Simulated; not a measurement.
# MgS (Niningerite) (Fm-3m): further runs, part 2 of 2

The steps go on from the part before.

## (3) Band structure, PBE

Contents of input.yaml:

```yaml
crystal:
  lattice:
    - [0.0, 2.60165, 2.60165]
    - [2.60165, 0.0, 2.60165]
    - [2.60165, 2.60165, 0.0]
  atoms:
    - { symbol: S, position: [0.5, 0.5, 0.5] }
    - { symbol: Mg, position: [0.0, 0.0, 0.0] }
hamiltonian:
  xc: pbe
  pseudopotentials: { kind: paw, level: accurate }
kpoints:
  mp_grid: { grid: [9, 9, 9] }
  band_path:
    path:
      - [[0.0, 0.0, 0.0], [0.5, 0.0, 0.5], [0.5, 0.25, 0.75], [0.375, 0.375, 0.75], [0.0, 0.0, 0.0], [0.5, 0.5, 0.5], [0.625, 0.25, 0.625], [0.5, 0.25, 0.75], [0.5, 0.5, 0.5], [0.375, 0.375, 0.75]]
      - [[0.625, 0.25, 0.625], [0.5, 0.0, 0.5]]
    npoints: 14
scf:
  occupations: { method: fermi_dirac, width: 0.05 }
  n_extra_bands: 6
output:
  forces: true
  stress: true
  eigenvalues: true
  fatbands: false
  write_density: true
  write_potential: true
  elf: true
  volumetric_format: npy
```

Potentials or basis: built-in PAW earlier set.

Run with:

```sh
$ dft run input.yaml --threads 2 --pin off --max-ram 5632MiB --backend cpu --events-out ev --progress --plain --runs-dir out
```

The program printed:

```text
Warning: S: the frozen core of the record relaxes in the run; the density that this induces, of no net charge, counts in the energy, the forces and the stress and is in none of the fields that output.write_density writes, but for the moments of the core's response to a field; where the core is relaxed in the converged state, core_induced_density.tsv beside their files holds, by atom and radius, the spherical part of it alone, to first order, the core's and, with some records, what their partial waves miss of the valence's (output.write_density, Limitations, says what it leaves out); compare the fields only with those of runs on the same records
Warning: RAYON_NUM_THREADS=2 ignored (pool sized by the plan → 2); use --threads N
scf.n_extra_bands = 6 over 8 filled bands (N_el = 16.0): the run solves 14 bands
Engine: dft, x86_64-unknown-linux-gnu
Pseudopotentials: kind: paw, level: accurate
Pseudopotential: S, paw, valence charge 6, recommended cutoff 580 eV (normal), S.paw#accurate
Pseudopotential: Mg, paw, valence charge 10, recommended cutoff 760 eV (high), Mg.paw
Functional definition: PBE
  parameter kappa = 0.804
  parameter beta = 0.06672455060314922
[... 43 lines left out ...]
  E_core_relax = -0.000569  (the energy of the cores' relaxation)
  E_aug_tail   = -0.000042  (compensation charges beyond the density's cutoff)
  E_ewald      = -1043.740020
  E_smearing   = -0.000000  (= −TS)
  E_closure    = 0.000000  (closes the sum)
  Σ components = -2828.779418   (vs F -2828.779418, Δ=0.00e0)
--- Forces (eV/Å), atoms counted from 1 ---
  atom   1  S      0.00000000    -0.00000000     0.00000000
  atom   2  Mg    -0.00000000     0.00000000    -0.00000000
  max |Σ_I F_I| component: 1.11e-29 eV/Å
--- Stress (GPa, compression-positive) ---
        1.156965       0.000000      -0.000000
        0.000000       1.156965      -0.000000
        0.000000      -0.000000       1.156965
  P = ⅓ Tr σ = 1.1570 GPa (11.570 kbar)
--- Band table (eV; the first three rows and the last of 35) ---
  k-point 0: bands = ["-68.3406", "-35.0937", "-35.0937", "-35.0937", "-6.2851", "6.3796", "6.3796", "6.3796", "10.0976", "14.3007", "14.3007", "14.3007", "16.6494", "16.6494"]
  k-point 1: bands = ["-68.3406", "-35.0944", "-35.0938", "-35.0938", "-6.1646", "5.5162", "6.2984", "6.2984", "10.7784", "14.0193", "14.5142", "14.5142", "16.1119", "16.1119"]
  k-point 2: bands = ["-68.3405", "-35.0964", "-35.0940", "-35.0940", "-5.8306", "3.9613", "6.1097", "6.1097", "11.3519", "14.3388", "14.3388", "14.3738", "16.3149", "16.3149"]
  k-point 34: bands = ["-68.3402", "-35.0982", "-35.0975", "-35.0960", "-4.6003", "2.8458", "3.4131", "4.2720", "11.5618", "13.7448", "14.0647", "15.4836", "19.9750", "20.2496"]
```

bands.tsv:

```text
# k_distance	band_0	band_1	band_2	band_3	band_4	band_5	band_6	band_7	band_8	band_9	band_10	band_11	band_12	band_13
# fermi_ev = 7.847244
# lock_threshold_ev = 1e-6
# [0, 0, 0] at k_distance = 0.000000
[... 154 lines left out ...]
7.629448	-76.187469	-42.946699	-42.943516	-42.943328	-12.454588	-5.609051	-3.354506	-3.118102	1.492566	3.124059	10.288214	10.419524	11.725519	12.795120
7.659943	-76.187468	-42.946736	-42.943455	-42.943348	-12.456367	-5.627138	-3.266772	-3.130070	1.421490	3.034090	10.393668	10.665224	11.810498	12.511530
7.690438	-76.187468	-42.946763	-42.943411	-42.943364	-12.457728	-5.640071	-3.200674	-3.138645	1.366364	2.970627	10.473167	10.902483	11.873863	12.247183
7.720933	-76.187467	-42.946778	-42.943385	-42.943372	-12.458581	-5.647835	-3.159510	-3.143801	1.331338	2.932947	10.522756	11.106794	11.913031	12.026608
7.751428	-76.187467	-42.946784	-42.943375	-42.943375	-12.458871	-5.650424	-3.145521	-3.145521	1.319315	2.920461	10.539626	11.201692	11.926288	11.926288
```

Run time: 3.9 s. Hardware: 2 threads of AMD EPYC 7R43 (Zen 3), shared host; peak memory 0.4 GiB.

Results:

| Quantity | Value |
| --- | --- |
| Free energy | -2828.7794 eV |
| Pressure | 1.2 GPa |
| Band gap on the k mesh | 2.92 eV, indirect (least direct gap 3.72 eV) |
| Band gap along the path | 2.79 eV, indirect (least direct gap 3.72 eV) |

Levels at the corners of the path, in eV from the valence-band top:
```tsv
point	band 5	band 6	band 7	band 8	band 9	band 10	band 11	band 12
Γ	-12.66	0.00	0.00	0.00	3.72	7.92	7.92	7.92
X	-10.99	-4.18	-1.68	-1.68	2.79	4.39	12.01	12.67
W	-10.94	-3.22	-3.22	-2.35	5.25	7.93	7.93	8.06
K	-10.99	-3.68	-3.18	-1.36	3.91	6.69	9.67	10.06
Γ	-12.66	0.00	0.00	0.00	3.72	7.92	7.92	7.92
L	-11.35	-4.82	-0.59	-0.59	4.55	6.89	6.89	10.14
U	-10.99	-3.68	-3.18	-1.36	3.91	6.69	9.67	10.06
W	-10.94	-3.22	-3.22	-2.35	5.25	7.93	7.93	8.06
L	-11.35	-4.82	-0.59	-0.59	4.55	6.89	6.89	10.14
K	-10.99	-3.68	-3.18	-1.36	3.91	6.69	9.67	10.06
U	-10.99	-3.68	-3.18	-1.36	3.91	6.69	9.67	10.06
X	-10.99	-4.18	-1.68	-1.68	2.79	4.39	12.01	12.67
```

Caveat: the k mesh misses the band edges, so the gap on the mesh is wider than the one along the path. PBE gaps usually lie below the measured ones, often by a third to a half.

## (4) Band structure, PBE

input.yaml: that of step 3 with these lines changed.

```diff
@@ -10,3 +10,3 @@
   xc: pbe
-  pseudopotentials: { kind: paw, level: accurate }
+  pseudopotentials: { kind: paw, source: jth }
 kpoints:
@@ -26,5 +26 @@
   fatbands: false
-  write_density: true
-  write_potential: true
-  elf: true
-  volumetric_format: npy
```

Potentials or basis: JTH PAW.

Run with:

```sh
$ dft run input.yaml --threads 2 --pin off --max-ram 5632MiB --backend cpu --events-out ev --progress --plain --runs-dir out
```

Run time: 3.7 s. Hardware: 2 threads of AMD EPYC 7R43 (Zen 3), shared host; peak memory 0.42 GiB.

Results (log left out):

| Quantity | Value |
| --- | --- |
| Free energy | -2828.6443 eV |
| Pressure | 1.2 GPa |
| Band gap on the k mesh | 2.91 eV, indirect (least direct gap 3.71 eV) |
| Band gap along the path | 2.78 eV, indirect (least direct gap 3.71 eV) |

Levels at the corners of the path, in eV from the valence-band top:
```tsv
point	band 6	band 7	band 8	band 9	band 10	band 11
Γ	0.00	0.00	0.00	3.71	7.92	7.92
X	-4.18	-1.68	-1.68	2.78	4.39	12.01
W	-3.22	-3.22	-2.35	5.25	7.93	7.93
K	-3.68	-3.18	-1.36	3.91	6.69	9.66
Γ	0.00	0.00	0.00	3.71	7.92	7.92
L	-4.82	-0.59	-0.59	4.54	6.89	6.89
U	-3.68	-3.18	-1.36	3.91	6.69	9.66
W	-3.22	-3.22	-2.35	5.25	7.93	7.93
L	-4.82	-0.59	-0.59	4.54	6.89	6.89
K	-3.68	-3.18	-1.36	3.91	6.69	9.66
U	-3.68	-3.18	-1.36	3.91	6.69	9.66
X	-4.18	-1.68	-1.68	2.78	4.39	12.01
```

Caveat: the k mesh misses the band edges, so the gap on the mesh is wider than the one along the path.

## (5) Band structure, PBE

input.yaml: that of step 4 with these lines changed.

```diff
@@ -10,3 +10,3 @@
   xc: pbe
-  pseudopotentials: { kind: paw, source: jth }
+  pseudopotentials: { kind: nc, source: spms }
 kpoints:
@@ -26 +26,5 @@
   fatbands: false
+  write_density: true
+  write_potential: true
+  elf: true
+  volumetric_format: npy
```

Potentials or basis: SPMS NC.

Run with:

```sh
$ dft run input.yaml --threads 2 --pin off --max-ram 5632MiB --backend cpu --events-out ev --progress --plain --runs-dir out
```

Run time: 2.8 s. Hardware: 2 threads of AMD EPYC 7R43 (Zen 3), shared host; peak memory 0.39 GiB.

The run converged. Its results:

- Free energy: -1826.9394 eV
- Pressure: 1.1 GPa
- Band gap on the k mesh: 2.91 eV, indirect (least direct gap 3.71 eV)
- Band gap along the path: 2.78 eV, indirect (least direct gap 3.71 eV)

Levels at the corners of the path, in eV from the valence-band top:
| point | band 6 | band 7 | band 8 | band 9 | band 10 | band 11 |
| --- | --- | --- | --- | --- | --- | --- |
| Γ | 0.00 | 0.00 | 0.00 | 3.71 | 7.93 | 7.93 |
| X | -4.18 | -1.68 | -1.68 | 2.78 | 4.40 | 12.00 |
| W | -3.22 | -3.22 | -2.35 | 5.25 | 7.94 | 7.94 |
| K | -3.68 | -3.18 | -1.36 | 3.91 | 6.69 | 9.67 |
| Γ | 0.00 | 0.00 | 0.00 | 3.71 | 7.93 | 7.93 |
| L | -4.82 | -0.59 | -0.59 | 4.55 | 6.89 | 6.89 |
| U | -3.68 | -3.18 | -1.36 | 3.91 | 6.69 | 9.67 |
| W | -3.22 | -3.22 | -2.35 | 5.25 | 7.94 | 7.94 |
| L | -4.82 | -0.59 | -0.59 | 4.55 | 6.89 | 6.89 |
| K | -3.68 | -3.18 | -1.36 | 3.91 | 6.69 | 9.67 |
| U | -3.68 | -3.18 | -1.36 | 3.91 | 6.69 | 9.67 |
| X | -4.18 | -1.68 | -1.68 | 2.78 | 4.40 | 12.00 |

Caveat: the k mesh misses the band edges, so the gap on the mesh is wider than the one along the path.

## (6) Band structure, PBE

input.yaml: that of step 5 with these lines changed.

```diff
@@ -10,3 +10,3 @@
   xc: pbe
-  pseudopotentials: { kind: nc, source: spms }
+  pseudopotentials: { kind: nc, accuracy: standard }
 kpoints:
@@ -25,6 +25,2 @@
   eigenvalues: true
-  fatbands: false
-  write_density: true
-  write_potential: true
-  elf: true
-  volumetric_format: npy
+  fatbands: true
```

Potentials or basis: PseudoDojo standard (PBE files).

Run with:

```sh
$ dft run input.yaml --threads 2 --pin off --max-ram 5632MiB --backend cpu --events-out ev --progress --plain --runs-dir out
```

It took 6.5 s on 2 threads of AMD EPYC 7R43 (Zen 3), shared host; peak memory 0.47 GiB.

The run converged. Its results:

```
Free energy             : -1918.5489 eV
Pressure                : 1.2 GPa
Band gap on the k mesh  : 2.92 eV, indirect (least direct gap 3.71 eV)
Band gap along the path : 2.79 eV, indirect (least direct gap 3.71 eV)
```

Levels at the corners of the path, in eV from the valence-band top:
```csv
point,band 6,band 7,band 8,band 9,band 10,band 11
Γ,0.00,0.00,0.00,3.71,7.95,7.95
X,-4.18,-1.68,-1.68,2.79,4.41,12.00
W,-3.22,-3.22,-2.35,5.26,7.95,7.95
K,-3.68,-3.18,-1.36,3.92,6.70,9.68
Γ,0.00,0.00,0.00,3.71,7.95,7.95
L,-4.82,-0.58,-0.58,4.55,6.90,6.90
U,-3.68,-3.18,-1.36,3.92,6.70,9.68
W,-3.22,-3.22,-2.35,5.26,7.95,7.95
L,-4.82,-0.58,-0.58,4.55,6.90,6.90
K,-3.68,-3.18,-1.36,3.92,6.70,9.68
U,-3.68,-3.18,-1.36,3.92,6.70,9.68
X,-4.18,-1.68,-1.68,2.79,4.41,12.00
```

Caveat: the k mesh misses the band edges, so the gap on the mesh is wider than the one along the path.

## (7) Overview

```tsv
potentials or basis	cutoff (eV)	gap on the mesh (eV)	pressure (GPa)
built-in PAW	420	2.92	1.2
built-in PAW earlier set	760	2.92	1.2
JTH PAW	900	2.91	1.2
SPMS NC	762	2.91	1.1
PseudoDojo standard (PBE files)	1143	2.92	1.2
```

Alike in all rows: task band structure; level PBE; no spin polarisation; cell as given; k mesh 9 × 9 × 9; smearing fermi-dirac 0.05 eV.

Caveats: the k mesh misses the band edges, so the gap on the mesh is wider than the one along the path.

Absolute energies hang on the potentials; compare differences alone.
